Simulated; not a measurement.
## Th2N3 in the La2O3-type structure

**What was measured.** A measured cell of trigonal Th2N3 (space group P-3m1) at 298 K, from the Crystallography Open Database (2012, doi:10.1021/ic300025b), has a, c = 3.885, 6.185 Å and 16.17 Å³/atom.

Level of theory: DFT, PBE, scalar-relativistic, no spin polarisation; plane waves to 420 eV with PAW datasets, 8×8×6 k-mesh, Gaussian smearing of 0.05 eV; PAW files: the program's generated set soft_2.

```
Th N
1.0
     3.91540    0.00000    0.00000
    -1.95770    3.39084    0.00000
     0.00000    0.00000    6.14441
Th N
2 3
Direct
  0.33333 0.66667 0.24913
  0.66667 0.33333 0.75087
  0.00000 0.00000 0.00000
  0.33333 0.66667 0.64157
  0.66667 0.33333 0.35843
```

The start was a prototype's sites filled with these elements; the Crystallography Open Database holds the compound in this structure.

The geometry was relaxed with PBE and stays fixed; the gap of the first row includes a band path, the others are on their meshes. A negative pressure means that the level wants a smaller cell.

```json
{"level": "PBE", "k-mesh": "8×8×6", "gap (eV)": "metal", "P (GPa)": "0.0", "f electrons (Löwdin)": "0.74", "rough cost (core-min)": "–"}
{"level": "PBE with spin–orbit coupling", "k-mesh": "8×8×6", "gap (eV)": "metal", "P (GPa)": "-1.3", "f electrons (Löwdin)": "0.72", "rough cost (core-min)": "1.3"}
{"level": "LDA", "k-mesh": "8×8×6", "gap (eV)": "metal", "P (GPa)": "-8.1", "f electrons (Löwdin)": "0.74", "rough cost (core-min)": "0.13"}
```

Task: And under r²SCAN (8×8×6, 500 eV): gap, pressure?

Result: Gap zero (metallic), pressure -0.6 GPa; cost roughly 20 core-seconds.

Task: Give the gap and the pressure for PBEsol (8×8×6).

Result: Gap zero (metallic), pressure -5.2 GPa; cost roughly 8 core-seconds.

**Why the levels differ.**

To first order a pressure P at this geometry moves the equilibrium volume by ΔV/V ≈ P/B0, with B0 = 144 GPa from PBE's equation of state: PBE with spin–orbit coupling −1.28/143.6 = −0.9 %, about 16.2 Å³/atom; r²SCAN −0.57/143.6 = −0.4 %, about 16.3 Å³/atom; PBEsol −5.16/143.6 = −3.6 %, about 15.7 Å³/atom; LDA −8.05/143.6 = −5.6 %, about 15.4 Å³/atom (from 16.32). These are estimates, not relaxations.

The database's cell has 16.17 Å³/atom; among these estimates PBE with spin–orbit coupling comes closest.

The pressures rise from LDA over PBEsol to PBE. The gradient terms favour an uneven density and so weaken the binding; PBEsol's are smaller than PBE's, and LDA has none.

**Against experiment.** PBE gives 3.915, 6.144 Å and 16.32 Å³/atom, +0.9 % in volume (+0.3 % in length) from the database's cell. The axes miss by +0.8 %, −0.6 %, so errors cancel in the volume. PBE usually overestimates volumes by a few per cent.

The cell is a metal with an odd number of electrons, and spin polarisation wasn't tried.

Pressures are a third of the stress tensor's trace; costs are rough, on shared cores (Arm Neoverse V2).
